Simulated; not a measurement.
# ZrSeS (P3m1): further runs, part 2 of 2

## Step 3: Born charges and dielectric tensor, PBEsol

The input, input.yaml:

```yaml
crystal:
  lattice:
    - [3.7500238339, 0.0, 0.0]
    - [-1.8750119169, 3.2476159049, 0.0]
    - [0.0, 0.0, 6.2348208942]
  atoms:
    - { symbol: Zr, position: [0.0, 0.0, 0.01250955] }
    - { symbol: Se, position: [0.6666666667, 0.3333333333, 0.75337843] }
    - { symbol: S, position: [0.3333333333, 0.6666666667, 0.23411203] }
hamiltonian:
  xc: pbesol
  pseudopotentials: { kind: paw }
kpoints:
  mp_grid: { grid: [8, 8, 4] }
scf:
  occupations: { method: fixed }
output:
  eigenvalues: true
dielectric:
  method: response
```

Potentials or basis: built-in PAW.

Launch:

```console
dft run input.yaml --threads 2 --pin off --max-ram 5632MiB --backend cpu --events-out ev --progress --plain --runs-dir out
```

Standard output:

```text
Warning: RAYON_NUM_THREADS=2 ignored (pool sized by the plan → 2); use --threads N
Engine: dft, x86_64-unknown-linux-gnu
Pseudopotentials: kind: paw
Pseudopotential: Zr, paw, valence charge 12, recommended cutoff 420 eV (normal), Zr.paw
Pseudopotential: Se, paw, valence charge 16, recommended cutoff 420 eV (normal), Se.paw
Pseudopotential: S, paw, valence charge 6, recommended cutoff 420 eV (normal), S.paw
Functional definition: PBEsol
  exchange = pbesol_x
  correlation = pbesol_c
Crystal: 3 atoms, lattice volume = 75.932 Å³
Basis set: ecut = 420 eV, 1521 PW (Γ), exchange–correlation on 54×54×90 points (8 copies of the dense FFT grid, shifted against one another)
Bands: 21, of which v1, the nominal top of the filled ones, is band 17 counted from 1 (16 counted from 0)
Symmetry: 6 space group operations
k-points: 78 of 256 (irreducible under 2 space group operations, time reversal used)
Non-local potential: Zr, projectors of the file, l = 0: 3, l = 1: 2, l = 2: 2, l = 3: 2
Non-local potential: Se, projectors of the file, l = 0: 2, l = 1: 2, l = 2: 3, l = 3: 1
Non-local potential: S, projectors of the file, l = 0: 2, l = 1: 2, l = 2: 2
PAW form: soft (Blöchl's): semilocal exchange-correlation on the pseudo side does not see the compensation charge
PAW frozen core: Zr, regenerated for the run's functional, and the local potential with it (the file was generated under x = pbe(κ = 0.804, μ = 0.2195149727645171), c = pbe(β = 0.06672455060314922))
PAW frozen core: Se, regenerated for the run's functional, and the local potential with it (the file was generated under x = pbe(κ = 0.804, μ = 0.2195149727645171), c = pbe(β = 0.06672455060314922))
PAW frozen core: S, regenerated for the run's functional, and the local potential with it (the file was generated under x = pbe(κ = 0.804, μ = 0.2195149727645171), c = pbe(β = 0.06672455060314922))
PAW one-centre angular grid: Zr, 590 points (default); XC on 64 Gauss nodes
PAW one-centre angular grid: Se, 590 points (default); XC on 64 Gauss nodes
PAW one-centre angular grid: S, 110 points (default); XC on 64 Gauss nodes
Initial density: superposition of atomic densities (neutral atoms: chi_scale 0, normalization atom), corrected by the library's trained network
Initial wavefunctions: pseudopotential atomic-orbital guess
Functional: x = pbesol(κ = 0.804, μ = 0.12345679012345678), c = pbesol(β = 0.046)
SCF iter   1: F=—  HF=-10442.096651 eV  |F-HF|=—  |Δ(HF+E_count)|=         —  Δρ=4.20e-3  dr2=2.91e-2  ethr=1.77e-3  ⟨swp⟩=4.2  Hψ=6766  notcnv=0  defer=76
preconditioner: auto → Resta (q_TF=auto, 2.386 Å⁻¹)  ε∞=6.2  [insulator: Δε(μ)=0.589 eV  Ē_g=7.489 eV  n_scr=22 (ndim 8)  ℏωp=17.0 eV  f_vac=0.070  ε∞_Penn≈6.2]
SCF iter   2: F=—  HF=-10442.090879 eV  |F-HF|=—  |Δ(HF+E_count)|=   5.77e-3  Δρ=1.49e-3  dr2=1.92e-3  ethr=8.56e-5  ⟨swp⟩=2.0  Hψ=2418  notcnv=0  defer=156
SCF iter   3: F=—  HF=-10442.090742 eV  |F-HF|=—  |Δ(HF+E_count)|=   1.37e-4  Δρ=7.33e-4  dr2=4.15e-4  ethr=5.63e-6  ⟨swp⟩=2.4  Hψ=2375  notcnv=0  defer=156
SCF iter   4: F=—  HF=-10442.090784 eV  |F-HF|=—  |Δ(HF+E_count)|=   4.23e-5  Δρ=1.61e-4  dr2=2.55e-5  ethr=1.22e-6  ⟨swp⟩=2.0  Hψ=2145  notcnv=0  defer=139
SCF iter   5: F=—  HF=-10442.090798 eV  |F-HF|=—  |Δ(HF+E_count)|=   1.34e-5  Δρ=5.31e-5  dr2=3.09e-6  ethr=7.50e-8  ⟨swp⟩=2.0  Hψ=2884  notcnv=0
SCF iter   6: F=—  HF=-10442.090799 eV  |F-HF|=—  |Δ(HF+E_count)|=   1.25e-6  Δρ=2.16e-5  dr2=4.75e-7  ethr=9.09e-9  ⟨swp⟩=2.0  Hψ=2886  notcnv=0
SCF iter   7: F=—  HF=-10442.090800 eV  |F-HF|=—  |Δ(HF+E_count)|=   7.16e-7  Δρ=5.15e-6  dr2=3.73e-8  ethr=1.40e-9  ⟨swp⟩=2.0  Hψ=2887  notcnv=0
SCF iter   8: F=—  HF=-10442.090800 eV  |F-HF|=—  |Δ(HF+E_count)|=   6.24e-8  Δρ=1.39e-6  dr2=2.61e-9  ethr=1.10e-10  ⟨swp⟩=2.0  Hψ=2232  notcnv=0
SCF iter   9: F=—  HF=-10442.090800 eV  |F-HF|=—  |Δ(HF+E_count)|=   4.42e-9  Δρ=3.96e-7  dr2=2.41e-10  ethr=7.66e-12  ⟨swp⟩=2.0  Hψ=2278  notcnv=0
SCF iter  10: F=-10442.090800 eV  HF=-10442.090800 eV  |F-HF|=9.09e-12  |Δ(HF+E_count)|=  3.13e-10  Δρ=1.30e-7  dr2=1.72e-11  ethr=1.00e-12  ⟨swp⟩=4.4  Hψ=4588  notcnv=0
SCF 1 converged in 10 iterations: F = -10442.090800 eV  dr2 = 1.72e-11
NSCF: frozen V_eff on 2 k-points
DFPT response loops at Γ: preconditioner auto → Resta (q_TF=auto, 2.386 Å⁻¹)  ε∞=9.8 (no band partly filled); β = 1.00, the filter's whole step (`scf.mixing.beta` (0.50) is not read by the response loops at its default; to damp them type it under 1.00, their step now; it binds the ground state too); Broyden in place of MSR1
── the response to a field inside a basis, on 14×14×8 k-points: an SCF that follows is theirs, and a resumed run solves both again ──
Bands: 18, of which v1, the nominal top of the filled ones, is band 17 counted from 1 (16 counted from 0)
k-points: 420
Initial density: handed on by an earlier stage of this run
Initial wavefunctions: pseudopotential atomic-orbital guess (no wavefunctions were taken with the density)
Eigensolver: Dense (420 Hₖ)
SCF iter   1: F=—  HF=-10442.089071 eV  |F-HF|=—  |Δ(HF+E_count)|=         —  Δρ=1.83e-4  dr2=3.75e-5  ethr=1.00e-1
preconditioner: auto → Resta (q_TF=auto, 2.386 Å⁻¹)  ε∞=8.7  [insulator: Δε(μ)=0.669 eV  Ē_g=6.125 eV  n_scr=22 (ndim 8)  ℏωp=17.0 eV  f_vac=0.066  ε∞_Penn≈8.7]
SCF iter   2: F=—  HF=-10442.089066 eV  |F-HF|=—  |Δ(HF+E_count)|=   5.44e-6  Δρ=7.77e-5  dr2=2.77e-6  ethr=1.10e-7
SCF iter   3: F=—  HF=-10442.089066 eV  |F-HF|=—  |Δ(HF+E_count)|=   2.85e-7  Δρ=3.45e-5  dr2=6.49e-7  ethr=8.14e-9
SCF iter   4: F=-10442.089066 eV  HF=-10442.089066 eV  |F-HF|=3.98e-9  |Δ(HF+E_count)|=   8.48e-8  Δρ=5.37e-6  dr2=2.48e-8  ethr=1.91e-9
SCF 1 converged in 4 iterations: F = -10442.089066 eV  dr2 = 2.48e-8
DFPT response loops at Γ: preconditioner auto → Resta (q_TF=auto, 2.386 Å⁻¹)  ε∞=9.4 (no band partly filled); β = 1.00, the filter's whole step (`scf.mixing.beta` (0.50) is not read by the response loops at its default; to damp them type it under 1.00, their step now; it binds the ground state too); Broyden in place of MSR1
SCF converged after 10 iterations
Free energy (F): -10442.090800 eV
Harris-Foulkes:  -10442.090800 eV  (|F-HF|=9.09e-12)
Internal energy: -10442.090800 eV  (E = F + TS)
E sigma→0 (E₀):  -10442.090800 eV
Fermi energy:    7.292053 eV
--- Per-component energies (eV) ---
  E_band       = -557.343702
  E_kinetic    = 556.878337
  E_local      = -4018.927822  (includes V_loc(G=0)·N_el)
  E_nonlocal   = -484.783832
  E_hartree    = 1816.354800
  E_xc         = -360.082395
  E_vxc        = -375.930630  (∫ρ·V_xc dr)
  E_paw        = -5351.100448  (= ΣΔE_a)
  E_vpaw       = 132.711123  (= ΣTr[D̂ρ^β])
  E_aug_tail   = -0.000563  (compensation charges beyond the density's cutoff)
  E_ewald      = -2601.664997
  E_core_change = 1.236120  (= ΣΔE_core)
  E_smearing   = -0.000000  (= −TS)
  E_closure    = 0.000000  (closes the sum)
  Σ components = -10442.090800   (vs F -10442.090800, Δ=0.00e0)
--- Band table (eV; the first three rows and the last of 78) ---
  k-point 0: bands = ["-41.8970", "-39.3279", "-39.3279", "-39.3207", "-39.3207", "-39.3164", "-19.9753", "-19.8524", "-19.8524", "-5.6226", "-4.3635", "2.8180", "4.3965", "4.3965", "7.0751", "7.2921", "7.2921", "8.5102", "8.5102", "9.2092", "11.9066"]
  k-point 1: bands = ["-41.8970", "-39.3279", "-39.3279", "-39.3207", "-39.3207", "-39.3164", "-19.9754", "-19.8524", "-19.8524", "-5.5413", "-4.4895", "3.1713", "4.4089", "4.4089", "6.2856", "7.2406", "7.2406", "8.4995", "8.4995", "9.4275", "12.0457"]
  k-point 2: bands = ["-41.8970", "-39.3279", "-39.3279", "-39.3207", "-39.3207", "-39.3164", "-19.9756", "-19.8524", "-19.8524", "-5.4376", "-4.6365", "3.6918", "4.4215", "4.4215", "5.4616", "7.1904", "7.1904", "8.4886", "8.4886", "9.5292", "12.1922"]
  k-point 77: bands = ["-41.8837", "-39.3275", "-39.3267", "-39.3207", "-39.3204", "-39.3160", "-20.0240", "-19.9421", "-19.9255", "-4.5632", "-4.4323", "3.3539", "3.6494", "4.5128", "5.1028", "5.2864", "5.9058", "9.0168", "9.4027", "10.1911", "11.6698"]
--- Dielectric response (ions clamped): 3 representative field directions + reference, inside a basis on a mesh of 1568 k-points (Σ response iterations 18) ---
  ε∞ (high-frequency dielectric tensor):
       13.586388    -0.000000     0.000000
       -0.000000    13.586388    -0.000000
        0.000000    -0.000000     5.471260
  Born effective charges Z* (e; rows j = field, columns β = displacement):
    site 0:
         7.24100   -0.00000   -0.00000
        -0.00000    7.24100    0.00000
         0.00000    0.00000    1.62144
    site 1:
        -3.47771    0.00000    0.00000
         0.00000   -3.47771    0.00000
        -0.00000    0.00000   -0.68597
    site 2:
        -3.76329    0.00000   -0.00000
         0.00000   -3.76329   -0.00000
        -0.00000   -0.00000   -0.93547
  Z* charge neutrality: 9.314e-4 e pre-enforcement
  solved inside a basis spanned on kpoints, on 14×14×8 k-points transformed towards the longest dipole: ε∞ is read to err by 4.9e-2, Z* by 4.1e-2 e (field_mesh: kpoints solves on kpoints); Z* is corrected for what the basis lacks
```

Run time: 2 min. Hardware: 2 threads of AMD EPYC 7R13 (Zen 3), shared host; peak memory 2 GiB.

What came out:

```
Free energy                             : -10442.0908 eV
Band gap on the k mesh                  : 0.62 eV, indirect (least direct gap 1.22 eV)
Electronic dielectric tensor (diagonal) : 13.59, 13.59, 5.47
Born charges (mean of the diagonal)     : Zr +5.37; Se -2.55; S -2.82 e
```

Electronic dielectric tensor:
```
13.59  0.00  0.00
 0.00 13.59  0.00
 0.00  0.00  5.47
```

Born effective charge tensors (e):
atom 1, Zr
```
7.24 0.00 0.00
0.00 7.24 0.00
0.00 0.00 1.62
```
atom 2, Se
```
-3.48  0.00  0.00
 0.00 -3.48  0.00
 0.00  0.00 -0.69
```
atom 3, S
```
-3.76  0.00  0.00
 0.00 -3.76  0.00
 0.00  0.00 -0.94
```

Caveat: the gap is small at this level, which inflates the dielectric constant.
